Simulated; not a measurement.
Density of states of ScF3 (Pm-3m, a = 4.062 Å, b = 4.062 Å, c = 4.062 Å, α = 90.00°, β = 90.00°, γ = 90.00°), in states per eV and primitive cell, averaged over bins of 0.3 eV. Computed with DFT PBE, scalar-relativistic, plane waves, PAW.

Cutoff 420 eV; k points 6×6×6 on the computed 4-atom cell (Γ-centred); Gaussian smearing, width 0.02 eV; no spin polarisation.

The cell is relaxed at this level. The states (both spins) are summed by tetrahedra on a 9×9×9 mesh at the self-consistent density. Energies are bin centres; the table starts no lower than −8 eV and ends at 6 eV, or lower where the solved bands end.

The gap is 6.15 eV at this level, with the zero inside it.

| E − E_F (eV) | total | F 2p | Sc 3d | Sc 4s | F 2s |
| --- | --- | --- | --- | --- | --- |
| -6.00 | 4.09 | 3.37 | 0.51 | 0.17 | 0.00 |
| -5.70 | 3.79 | 3.18 | 0.48 | 0.07 | 0.01 |
| -5.40 | 2.60 | 2.27 | 0.25 | 0.02 | 0.01 |
| -5.10 | 5.98 | 5.25 | 0.62 | 0.01 | 0.01 |
| -4.80 | 8.46 | 7.72 | 0.58 | 0.01 | 0.01 |
| -4.50 | 5.52 | 5.05 | 0.39 | 0.01 | 0.01 |
| -4.20 | 5.17 | 4.77 | 0.36 | 0.02 | 0.01 |
| -3.90 | 5.97 | 5.75 | 0.17 | 0.01 | 0.01 |
| -3.60 | 11.29 | 11.13 | 0.10 | 0.01 | 0.01 |
| -3.30 | 6.14 | 6.11 | 0.01 | 0.00 | 0.00 |
| -3.00 | 0.98 | 0.98 | 0.00 | 0.00 | 0.00 |
| -2.70 | 0.00 | 0.00 | 0.00 | 0.00 | 0.00 |
| -2.40 | 0.00 | 0.00 | 0.00 | 0.00 | 0.00 |
| -2.10 | 0.00 | 0.00 | 0.00 | 0.00 | 0.00 |
| -1.80 | 0.00 | 0.00 | 0.00 | 0.00 | 0.00 |
| -1.50 | 0.00 | 0.00 | 0.00 | 0.00 | 0.00 |
| -1.20 | 0.00 | 0.00 | 0.00 | 0.00 | 0.00 |
| -0.90 | 0.00 | 0.00 | 0.00 | 0.00 | 0.00 |
| -0.60 | 0.00 | 0.00 | 0.00 | 0.00 | 0.00 |
| -0.30 | 0.00 | 0.00 | 0.00 | 0.00 | 0.00 |
| 0.00 | 0.00 | 0.00 | 0.00 | 0.00 | 0.00 |
| 0.30 | 0.00 | 0.00 | 0.00 | 0.00 | 0.00 |
| 0.60 | 0.00 | 0.00 | 0.00 | 0.00 | 0.00 |
| 0.90 | 0.00 | 0.00 | 0.00 | 0.00 | 0.00 |
| 1.20 | 0.00 | 0.00 | 0.00 | 0.00 | 0.00 |
| 1.50 | 0.00 | 0.00 | 0.00 | 0.00 | 0.00 |
| 1.80 | 0.00 | 0.00 | 0.00 | 0.00 | 0.00 |
| 2.10 | 0.00 | 0.00 | 0.00 | 0.00 | 0.00 |
| 2.40 | 0.00 | 0.00 | 0.00 | 0.00 | 0.00 |
| 2.70 | 0.00 | 0.00 | 0.00 | 0.00 | 0.00 |
| 3.00 | 0.24 | 0.00 | 0.24 | 0.00 | 0.00 |
| 3.30 | 2.95 | 0.09 | 2.85 | 0.00 | 0.00 |
| 3.60 | 4.19 | 0.27 | 3.86 | 0.01 | 0.00 |
| 3.90 | 7.07 | 0.69 | 6.22 | 0.01 | 0.00 |
| 4.20 | 4.19 | 0.55 | 3.45 | 0.00 | 0.00 |
| 4.50 | 1.53 | 0.21 | 1.22 | 0.00 | 0.02 |
| 4.80 | 1.72 | 0.04 | 1.43 | 0.03 | 0.15 |
| 5.10 | 2.23 | 0.11 | 1.71 | 0.14 | 0.18 |
| 5.40 | 1.82 | 0.13 | 1.30 | 0.18 | 0.14 |
| 5.70 | 1.78 | 0.16 | 1.18 | 0.23 | 0.13 |

The columns after the total are the main Löwdin projections on the occupied valence shells of the potentials; 2 others are left out. The rest of the total lies in those, in shells that are empty in the free atom, which aren't projected, and between the atoms.

Run times: 3 timed runs behind this (inputs of 2 to 4 atoms) needed 3.8 to 29 s of wall time each, on one thread of Arm Neoverse V1 (where recorded). Of these: PBE single point, 29 s. Launch command of the longest: `dft run input.yaml --threads 1 --pin off --max-ram 2560MiB --backend cpu --events-out ev --progress --plain --runs-dir out`. Some hosts were shared with other jobs. The program was a development build.
